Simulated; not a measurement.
# HgS (Fm-3m): reference runs

Aim: a first look at HgS with PBE, on the cell as given and on a disturbed one.

Program: an electronic-structure code. These are calculated values, not measurements. Logs are shortened: lines on timing, memory, paths and dates and some standing lists are left out, and cuts for length are marked.

### Step 1. Starting point

It takes space group Fm-3m (No. 225, cubic). The conventional cell has a = 5.582 Å, b = 5.582 Å, c = 5.582 Å, α = 90.00°, β = 90.00°, γ = 90.00°. Hg (site symmetry m-3m) has 6 S at 2.79 Å as nearest neighbours. Around S (site symmetry m-3m) lie 6 Hg at 2.79 Å.

Measurements of this composition are mostly on another form, of space group No. 152.

### Step 2. Single point, PBE

Input file input.yaml:

```yaml
crystal:
  lattice:
    - [0.0, 2.790765, 2.790765]
    - [2.790765, 0.0, 2.790765]
    - [2.790765, 2.790765, 0.0]
  atoms:
    - { symbol: Hg, position: [0.0, 0.0, 0.0] }
    - { symbol: S, position: [0.5, 0.5, 0.5] }
kpoints:
  mp_grid: { grid: [8, 8, 8] }
scf:
  occupations: { method: fermi_dirac, width: 0.05 }
hamiltonian:
  xc: pbe
  pseudopotentials: { kind: all_electron, lapw: { basis_error: 0.001 } }
output:
  forces: true
  stress: true
  eigenvalues: true
  populations: true
```

Potentials or basis: all-electron LAPW, scalar-relativistic.

Command:

```
$ dft run input.yaml --threads 1 --pin off --max-ram 3072MiB --backend cpu --events-out ev --progress --plain --runs-dir out
```

Standard output:

```text
Warning: RAYON_NUM_THREADS=1 ignored (pool sized by the plan → 1); use --threads N
Hg: projections on atomic orbitals take those of the free atom 1s2 2s2 2p6 3s2 3p6 3d10 4s2 4p6 4d10 4f14 5s2 5p6 5d10 6s2, of charge +0.00 (hamiltonian.pseudopotentials.projection_atoms)
S: projections on atomic orbitals take those of the free atom 1s2 2s2 2p6 3s2 3p4, of charge +0.00 (hamiltonian.pseudopotentials.projection_atoms)
LAPW: plane waves up to 7.285 Å⁻¹, error target 1.0e-3 eV per atom; small_component_spin mean_spin; S in spheres of 1.215 Å, 14 of its electrons in bands, Dirac shells []; Hg in spheres of 1.575 Å, 34 of its electrons in bands, Dirac shells [] (how accurate: hamiltonian.pseudopotentials.lapw.basis_error, Limitations)
Engine: dft, x86_64-unknown-linux-gnu
Pseudopotentials: kind: all_electron
Pseudopotential: Hg, LAPW, valence charge 34, lapw/all_electron/scalar/gaussian/Hg, Koelling and Harmon's equation, gaussian nucleus
Pseudopotential: S, LAPW, valence charge 14, lapw/all_electron/scalar/gaussian/S, Koelling and Harmon's equation, gaussian nucleus
Functional definition: PBE
  parameter kappa = 0.804
  parameter beta = 0.06672455060314922
  exchange = pbe_x(kappa = kappa, mu = beta*pi^2/3)
  correlation = pbe_c(beta = beta)
Crystal: 2 atoms, lattice volume = 43.471 Å³
Basis set: ecut = 202.2012242334672 eV, 283 PW (Γ), exchange–correlation at level 2
Bands: 29, of which v1, the nominal top of the filled ones, is band 24 counted from 1 (23 counted from 0)
Symmetry: 48 space group operations
Space group: Fm-3m (ITA 225), of the structure as read, at distance tolerance 3.5e-5 Å
k-points: 29 of 512
Non-local potential: Hg, projectors of the file, none
Non-local potential: S, projectors of the file, none
Initial density: superposition of atomic densities (chi_scale 0.1, normalization cell, long waves kept (reshape's long-wave potential 0.00 eV rms))
Initial wavefunctions: plane waves of lowest kinetic energy (no species holds an atomic orbital)
Functional: x = pbe(κ = 0.804, μ = 0.2195149727645171), c = pbe(β = 0.06672455060314922)
iter 1 solved again at ethr=2.21e-3 eV; its pass at ethr=1.00e-1 eV (dr2=1.06e0 eV) is discarded
SCF iter   1: F=—  HF=-544692.931062 eV  |F-HF|=—  |Δ(HF+E_count)|=         —  Δρ=3.47e-2  dr2=1.06e0  ethr=2.21e-3  ⟨swp⟩=2.1  Hψ=5273  notcnv=0
preconditioner: auto → LDOS  [metal: Δε(μ)=0.053 eV  Ē_g=11.786 eV  σ=0.050 eV  W_gap=0.26  n_scr=14 (ndim 8)  ℏωp=23.9 eV  f_vac=0.076  D(μ)=1.29/eV (n_scr^D=14)  β→1.0]
SCF iter   2: F=—  HF=-544692.511321 eV  |F-HF|=—  |Δ(HF+E_count)|=   4.20e-1  Δρ=1.17e-2  dr2=1.10e-1  ethr=2.21e-3  ⟨swp⟩=2.3  Hψ=2591  notcnv=0
iter 3 solved again at ethr=7.65e-7 eV; its pass at ethr=2.30e-4 eV (dr2=3.67e-4 eV) is discarded
SCF iter   3: F=—  HF=-544692.478167 eV  |F-HF|=—  |Δ(HF+E_count)|=   3.32e-2  Δρ=7.04e-4  dr2=3.66e-4  ethr=7.65e-7  ⟨swp⟩=2.1  Hψ=4297  notcnv=0
SCF iter   4: F=—  HF=-544692.477527 eV  |F-HF|=—  |Δ(HF+E_count)|=   6.40e-4  Δρ=4.77e-4  dr2=1.76e-4  ethr=7.63e-7  ⟨swp⟩=3.0  Hψ=2511  notcnv=0
SCF iter   5: F=—  HF=-544692.476682 eV  |F-HF|=—  |Δ(HF+E_count)|=   8.45e-4  Δρ=1.09e-4  dr2=6.19e-6  ethr=3.68e-7  ⟨swp⟩=2.0  Hψ=2441  notcnv=0
SCF iter   6: F=—  HF=-544692.476680 eV  |F-HF|=—  |Δ(HF+E_count)|=   2.01e-6  Δρ=2.29e-5  dr2=1.87e-7  ethr=1.29e-8  ⟨swp⟩=2.8  Hψ=2489  notcnv=0
SCF iter   7: F=-544692.476680 eV  HF=-544692.476680 eV  |F-HF|=1.01e-8  |Δ(HF+E_count)|=   1.41e-7  Δρ=4.00e-6  dr2=3.36e-9  ethr=3.91e-10  ⟨swp⟩=3.0  Hψ=2553  notcnv=0
SCF 1 converged in 7 iterations: F = -544692.476680 eV  dr2 = 3.36e-9
SCF converged after 7 iterations
Free energy (F): -544692.476680 eV
Harris-Foulkes:  -544692.476680 eV  (|F-HF|=1.01e-8)
Internal energy: -544692.467809 eV  (E = F + TS)
E sigma→0 (E₀):  -544692.472244 eV
Entropy (-TS):   -0.008872 eV (-4.436 meV/atom)
Fermi energy:    12.339446 eV
--- Per-component energies (eV) ---
  E_band       = -2711.907739
  E_kinetic    = 621636.981118
  E_xc         = -10832.958572
  E_electrostatic = -1155496.490355  (all electrons and nuclei)
  E_smearing   = -0.008872  (= −TS)
  E_closure    = 0.000000  (closes the sum)
  E_atoms      = -544688.254852  (free atoms, spherical and without spin; not in F)
  Σ components = -544692.476680   (vs F -544692.476680, Δ=0.00e0)
  Basis errors (estimates in eV, not in F): energy 3.6e-4 per atom: plane waves 3.2e-4 (1.8e-4 summed), levels above the bands 2.3e-91, relativity 5.5e-8, radial functions 3.6e-5, core shells 1.9e-7; eigenvalues (radial functions only) 6.5e-6; not estimated: angular momenta, meshes, grids; target (lapw.basis_error) 1.0e-3; muffin-tin radii S 1.215 Å, Hg 1.575 Å
--- Forces (eV/Å), atoms counted from 1 ---
  atom   1  Hg    -0.00000000     0.00000000    -0.00000000
  atom   2  S      0.00000000     0.00000000     0.00000000
  max |Σ_I F_I| component: 1.41e-30 eV/Å
--- Stress (GPa, compression-positive) ---
       -0.620278      -0.000000       0.000000
       -0.000000      -0.620278       0.000000
        0.000000       0.000000      -0.620278
  P = ⅓ Tr σ = -0.6203 GPa (-6.203 kbar)
--- Band table (eV; the first three rows and the last of 29) ---
  k-point 0: bands = ["-192.9917", "-137.7767", "-137.7767", "-137.7767", "-101.7498", "-79.6958", "-79.6933", "-79.6933", "-79.6933", "-79.6914", "-79.6914", "-79.6914", "-50.2142", "-50.2142", "-50.2142", "-0.8099", "6.1793", "6.1793", "6.1793", "6.1839", "6.1839", "11.1014", "11.1014", "11.1014", "11.4631", "21.8815", "21.8815", "21.8815", "23.1254"]
  k-point 1: bands = ["-192.9917", "-137.7767", "-137.7767", "-137.7767", "-101.7498", "-79.6958", "-79.6933", "-79.6933", "-79.6933", "-79.6914", "-79.6914", "-79.6914", "-50.2144", "-50.2142", "-50.2142", "-0.6785", "6.0874", "6.0874", "6.1407", "6.2250", "6.2250", "9.6374", "11.2886", "11.2886", "12.9944", "20.2654", "21.2317", "21.2317", "22.6839"]
  k-point 2: bands = ["-192.9917", "-137.7767", "-137.7767", "-137.7767", "-101.7498", "-79.6958", "-79.6933", "-79.6933", "-79.6933", "-79.6914", "-79.6914", "-79.6914", "-50.2150", "-50.2143", "-50.2143", "-0.3263", "5.8763", "5.8763", "5.9582", "6.3366", "6.3366", "8.3470", "11.7445", "11.7445", "14.4850", "18.4178", "19.6435", "19.6435", "22.8192"]
  k-point 28: bands = ["-192.9917", "-137.7767", "-137.7767", "-137.7767", "-101.7497", "-79.6958", "-79.6933", "-79.6933", "-79.6933", "-79.6914", "-79.6914", "-79.6914", "-50.2153", "-50.2153", "-50.2149", "0.2517", "5.8089", "6.1192", "6.1192", "6.6062", "6.9932", "8.7676", "9.1237", "9.1237", "14.4895", "18.6537", "19.6898", "19.6898", "24.7296"]
--- Löwdin populations: 2 sites ---
  site symbol       q [e]
     0     Hg     78.9822
     1      S     16.8468
  spilling = 0.001782 (of n_electrons = 96.000000)
```

Run time: 6.4 s. Hardware: 1 thread of Intel Xeon Platinum 8375C at 2.90GHz (Ice Lake), shared host; peak memory 0.34 GiB.

What came out:

- Free energy: -544692.4767 eV
- Pressure: -0.6 GPa
- Band gap on the k mesh: none (metal or under the smearing width)
- Loewdin charges: Hg +1.02; S -0.85 e

Levels at points of the mesh, in eV from the Fermi level:
```tsv
k point	band 21	band 22	band 23	band 24	band 25	band 26	band 27	band 28
(0.00, 0.00, 0.00)	-6.16	-1.24	-1.24	-1.24	-0.88	9.54	9.54	9.54
(0.00, 0.00, -0.50)	-5.84	-4.82	0.11	0.11	3.18	4.72	5.60	5.60
(0.00, -0.50, -0.50)	-5.16	-4.31	-2.45	-2.45	-1.62	6.70	8.96	10.52
```

Caveat: the atomic charges don't sum to the cell's charge. Spin-orbit coupling is left out, which matters for the levels of Hg.

### Step 3. Single point, PBE (atoms moved at random, drawn with an rms of 0.05 Å)

Changes to input.yaml since step 2:

```diff
@@ -6,4 +6,4 @@
   atoms:
-    - { symbol: Hg, position: [0.0, 0.0, 0.0] }
-    - { symbol: S, position: [0.5, 0.5, 0.5] }
+    - { symbol: Hg, position: [-0.012916, 0.005701, 0.000657] }
+    - { symbol: S, position: [0.50421, 0.493133, 0.503708] }
 kpoints:
```

Potentials or basis: all-electron LAPW, scalar-relativistic.

Command:

```
$ dft run input.yaml --threads 1 --pin off --max-ram 3072MiB --backend cpu --events-out ev --progress --plain --runs-dir out
```

Wall time 72 s (1 thread of Intel Xeon Platinum 8375C at 2.90GHz (Ice Lake), shared host); peak memory 0.7 GiB.

It converged, with:

```
Free energy            : -544692.4737 eV
Pressure               : -0.5 GPa
Largest force          : 0.095 eV/Å
Band gap on the k mesh : none (metal or under the smearing width)
Loewdin charges        : Hg +1.02; S -0.85 e
```

Forces on the atoms (eV/Å):
```
Hg  -0.039  0.085  0.018
S    0.039 -0.085 -0.018
```

Stress tensor (GPa, compression positive):
```
-0.57  0.02  0.00
 0.02 -0.40 -0.01
 0.00 -0.01 -0.60
```

Levels at points of the mesh, in eV from the Fermi level:
| k point | band 21 | band 22 | band 23 | band 24 | band 25 | band 26 | band 27 | band 28 |
| --- | --- | --- | --- | --- | --- | --- | --- | --- |
| (0.00, 0.00, 0.00) | -6.15 | -1.23 | -1.23 | -1.23 | -0.86 | 9.49 | 9.51 | 9.54 |
| (0.00, 0.00, -0.50) | -5.83 | -4.82 | 0.10 | 0.11 | 3.20 | 4.73 | 5.62 | 5.63 |
| (0.00, -0.50, 0.00) | -5.83 | -4.82 | 0.10 | 0.11 | 3.19 | 4.73 | 5.61 | 5.62 |
| (0.00, -0.50, -0.50) | -5.16 | -4.31 | -2.45 | -2.43 | -1.59 | 6.68 | 8.97 | 10.53 |
| (-0.50, 0.00, 0.00) | -5.83 | -4.81 | 0.11 | 0.11 | 3.18 | 4.74 | 5.61 | 5.62 |
| (-0.50, 0.00, -0.50) | -5.16 | -4.32 | -2.44 | -2.44 | -1.59 | 6.70 | 8.97 | 10.53 |
| (-0.50, -0.50, 0.00) | -5.16 | -4.31 | -2.45 | -2.43 | -1.59 | 6.68 | 8.97 | 10.53 |
| (-0.50, -0.50, -0.50) | -5.83 | -4.82 | 0.10 | 0.11 | 3.19 | 4.73 | 5.62 | 5.63 |

Caveat: the atomic charges don't sum to the cell's charge.
